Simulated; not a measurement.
## Conduction electrons in ZnPt (P4/mmm)

```xyz
2
Lattice="2.8544 0.0000 0.0000 0.0000 2.8544 0.0000 0.0000 0.0000 3.4723" Properties=species:S:1:pos:R:3 pbc="T T T"
Zn    1.4272    1.4272    1.7361
Pt    0.0000    0.0000    0.0000
```

The conventional cell has a = 2.854 Å, b = 2.854 Å, c = 3.472 Å, α = 90.00°, β = 90.00°, γ = 90.00°. Around Zn (atom 1) lie 8 Pt at 2.66 Å and 4 Zn at 2.85 Å. Pt (atom 2) is surrounded by 8 Zn at 2.66 Å and 4 Pt at 2.85 Å.

Level of theory, where no other is named: r²SCAN, all-electron LAPW, scalar-relativistic. k mesh 14×14×12, fine mesh 20×20×16, Fermi-Dirac smearing of 0.050 eV, basis error target 1 meV/atom. The cell was relaxed by PAW under this functional.

Levels and slopes are solved on a 20×20×16 mesh, and each state is taken as quadratic over its cell.

(1) What is the density of states at the Fermi level, and which bare Sommerfeld coefficient follows?

(2) What Drude plasma energy and σ/τ do the band velocities give?

(3) Which bands cross the Fermi level, and what do they carry?

(4) On PAW files the program sums the optical response inside the mesh cells, interband lines and its own Drude term. Where does ε₁ rise through zero (a sharp plasmon if ε₂ is small there), and how much light is reflected?

(5) What does PAW give for the same cell?

Answers

(1) N(E_F) = 0.207 states/eV/atom (both spins), so γ = (π²/3) k_B² N(E_F) = 0.489 mJ/(mol-atom K²) without electron-phonon or spin-fluctuation enhancement.

(2) (ħω_p,α)² = (e²/ε₀VN_k) Σ_nkσ (∂E/∂k_α)² δ(E − E_F) gives ħω_p = (6.90, 6.90, 9.03) eV along x, y, z, and σ/τ = ε₀ω_p² = 9.72×10²⁰ Ω⁻¹m⁻¹s⁻¹ along x. Weighted by the density of states, the mean Fermi speed is 1.2×10⁶ m/s; the surface has an area of 14.3 Å⁻² for each spin direction.

(3) 

```csv
band,filled part,N (states/eV/cell),speed (10⁶ m/s),5th to 95th percentile,area (Å⁻²),filling
1,0.99,0.0603,0.534,0.40 to 0.73,0.929,nearly full
2,0.87,0.167,1.33,0.98 to 1.63,6.39,partly filled
3,0.14,0.188,1.29,0.92 to 1.49,6.99,partly filled
```

(4) 

```
Fine mesh                         : 20, 20, 16
Window top                        : 30 eV
Line width                        : 0.2 eV
Drude damping                     : 0.1 eV
ε₁ rises through zero at x        : 4.28, 7.63, 12.2, 14.27, 17.96 eV
ε₂ there x                        : 7.61, 4.94, 2.62, 2.18, 1.66
ε₁ rises through zero at z        : 4.72, 6.76, 12.72, 14.66, 16.2 eV
ε₂ there z                        : 4.95, 5.08, 2.25, 2.24, 1.72
Plasma energy (x, y, z)           : 6.844, 6.844, 8.958 eV
Reflectivity at 1 eV, x-polarised : 0.8499
Reflectivity at 2 eV, x-polarised : 0.5107
Reflectivity at 3 eV, x-polarised : 0.4738
```

The plasma energy here is the program's own sum at the run's smearing; it differs from the value above by up to 1 %, through mesh and smearing.

(5) N(E_F) = 0.207 states/eV/atom and ħω_p,x = 6.90 eV.

Limits of these numbers: no spin-orbit coupling on heavy atoms; filled d bands lie too high at this level, so their transitions start too early; these sums move with the mesh, by several per cent and more for small sheets; frozen-core PAW files fitted under PBE, their cores solved anew for the functional of the run.

Timing: of two timed runs behind this (r2SCAN band structure; inputs of 2 atoms), the shorter needed 10 min of wall time and the longer 16 min, on one thread of Arm Neoverse V1. Launch command: `dft run input.yaml --threads 1 --pin off --max-ram 3072MiB --backend cpu --events-out ev --progress --plain --runs-dir out`. The hosts were shared, so the times are rough. The program was a development build.
